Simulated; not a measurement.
## SnS: relaxation of cell and atoms with PBE+D4

Crystal: SnS.

```
CELL_PARAMETERS angstrom
11.20000 0.00000 0.00000
0.00000 3.98700 0.00000
0.00000 0.00000 4.33400
ATOMIC_POSITIONS crystal
Sn 0.88060 0.75000 0.88020
Sn 0.61940 0.25000 0.38020
Sn 0.38060 0.75000 0.61980
Sn 0.11940 0.25000 0.11980
S 0.14920 0.75000 0.52070
S 0.35080 0.25000 0.02070
S 0.64920 0.75000 0.97930
S 0.85080 0.25000 0.47930
```

```yaml
Program: an electronic-structure code
Task: relaxation of cell and atoms
Functional: PBE
Dispersion: D4
Potentials_or_basis: built-in PAW
Cutoff: "420 eV (not typed: the program's choice for these potentials)"
k_mesh: 3 × 7 × 6
Occupations: fermi-dirac, width 0.05 eV
Spin: no spin polarisation
```

| Quantity | Value |
| --- | --- |
| Relaxed volume | 23.82 Å³/atom |
| Relaxed cell | a = 11.171 Å, b = 4.000 Å, c = 4.264 Å, α = 90.00°, β = 90.00°, γ = 90.00° |
| Space group after relaxing (to 0.05 Å) | Pnma (No. 62) |
| Energy gained by relaxing | 1.3 meV/atom |
| Ionic steps | 8 |
| Pressure after relaxing | 0.0 GPa |
| Largest force after relaxing | 0.004 eV/Å |
| Band gap on the k mesh | 0.86 eV, indirect (least direct gap 0.91 eV) |

Forces on the atoms (eV/Å):
```
Sn  -0.002  0.000 -0.002
Sn   0.002  0.000 -0.002
Sn  -0.002  0.000  0.002
Sn   0.002  0.000  0.002
S   -0.002  0.000 -0.003
S    0.002  0.000 -0.003
S   -0.002  0.000  0.003
S    0.002  0.000  0.003
```

The path:
| step | energy change (eV) | largest force (eV/Å) | volume (Å³) |
| --- | --- | --- | --- |
| 1 | 0.0000 | 0.1057 | 193.53 |
| 2 | -0.0041 | 0.0439 | 191.34 |
| 3 | -0.0091 | 0.0412 | 191.10 |
| 4 | -0.0100 | 0.0163 | 191.29 |
| 5 | -0.0110 | 0.0183 | 190.30 |
| 6 | -0.0111 | 0.0117 | 190.32 |
| 7 | -0.0112 | 0.0035 | 190.54 |
| 8 | -0.0107 | 0.0035 | 190.54 |

Final structure:
```
Sn S
1.0
    11.17076    0.00000    0.00000
     0.00000    4.00048    0.00000
     0.00000    0.00000    4.26382
Sn S
4 4
Direct
  0.88135 0.75000 0.88759
  0.61865 0.25000 0.38759
  0.38135 0.75000 0.61241
  0.11865 0.25000 0.11241
  0.14727 0.75000 0.52490
  0.35273 0.25000 0.02490
  0.64727 0.75000 0.97510
  0.85273 0.25000 0.47510
```

Levels at points of the mesh, in eV from the valence-band top:
| k point | band 38 | band 39 | band 40 | band 41 | band 42 | band 43 |
| --- | --- | --- | --- | --- | --- | --- |
| (0.00, 0.00, 0.00) | -1.25 | -0.76 | -0.61 | 0.86 | 3.10 | 3.13 |
| (0.00, 0.00, -0.50) | -0.89 | -0.05 | -0.05 | 1.51 | 1.51 | 1.95 |

Run time: 49 s on 4 threads of Intel(R) Xeon(R) Processor @ 2.70GHz, on a shared host, peak memory 0.74 GiB.

Caveat: odd divisions of the mesh miss points on the zone boundary, where band edges often lie, so the gap on the mesh can be too wide; the plane-wave basis is chosen anew once the cell has moved, so the energies of steps on either side of that aren't comparable; spin-orbit coupling is left out, which moves the levels of the heavy elements. A k mesh can miss the band edges.
